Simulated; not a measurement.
# TeH2O4: a ladder of calculations

Cell of run 1: a Materials Project structure (computed, not necessarily an observed phase).

```cif
data_TeH2O4
_symmetry_space_group_name_H-M 'Pc'
_symmetry_Int_Tables_number 7
_cell_length_a 5.9490
_cell_length_b 4.9704
_cell_length_c 5.2657
_cell_angle_alpha 90.000
_cell_angle_beta 112.278
_cell_angle_gamma 90.000
loop_
_atom_site_label
_atom_site_type_symbol
_atom_site_symmetry_multiplicity
_atom_site_Wyckoff_symbol
_atom_site_fract_x
_atom_site_fract_y
_atom_site_fract_z
Te Te 2 a 0.0020 0.2505 0.4749
H3 H 2 a 0.6208 0.0733 0.4949
H4 H 2 a 0.3808 0.5145 0.2481
O7 O 2 a 0.6693 0.1188 0.3394
O8 O 2 a 0.3321 0.6161 0.0736
O11 O 2 a 0.1120 0.9377 0.3257
O12 O 2 a 0.8949 0.4320 0.1211
```

One atom of each set is listed.

All runs are DFT with the program (plane waves and PAW, scalar-relativistic unless spin–orbit coupling is named, Γ-centred meshes, Fermi–Dirac smearing where given) in this cell.

Run 1: PBE, atoms as given; 420 eV, 4×5×5 k-points, smearing 0.02 eV.
Run 2: r2SCAN, atoms as given; 500 eV, 4×5×5 k-points, smearing 0.02 eV.
Run 3: PBE with spin–orbit coupling, atoms as given; 420 eV, 4×5×5 k-points, smearing 0.02 eV.

```tsv
run	Te V_zz (η)	O7 V_zz (η)	O8 V_zz (η)	O11 V_zz (η)
1	-9.63 (0.24)	-14.51 (0.75)	-14.46 (0.73)	15.38 (0.63)
2	-10.14 (0.27)	-14.92 (0.75)	-14.85 (0.73)	15.70 (0.62)
3	?	?	?	?
```

V_zz in 10²¹ V/m²; 4 of the 7 sets of like atoms are followed.

(1) Estimate the row of run 3.

## Answers

(1) Te: -9.60 (0.24); O7: -14.53 (0.75); O8: -14.48 (0.73); O11: 15.41 (0.63). It lies nearest to run 1, from whose tensors on these sites it differs by 0.05 at most (largest principal value of the difference, on Te). Taken one at a time, the functional (r2SCAN with its higher cutoff) moves the tensors on these sites by up to 0.59 (largest principal value of the change, on Te), spin–orbit coupling by 0.05 (Te).

In run 2 the atoms aren't at the calculated equilibrium (largest force 0.62 eV/Å). The cell isn't the equilibrium one in run 2 (calculated pressure -6 GPa), and the entry's cell may itself be off.

Timing: 3 timed runs behind this (inputs of 14 atoms) took 17 s to 1.8 min of wall time each, on one thread of AMD EPYC 9R45 (Zen 5). Launch command: `dft run input.yaml --threads 1 --pin off --max-ram 2560MiB --backend cpu --events-out ev --progress --plain --runs-dir out`. The hosts were shared, and the program was a development build.
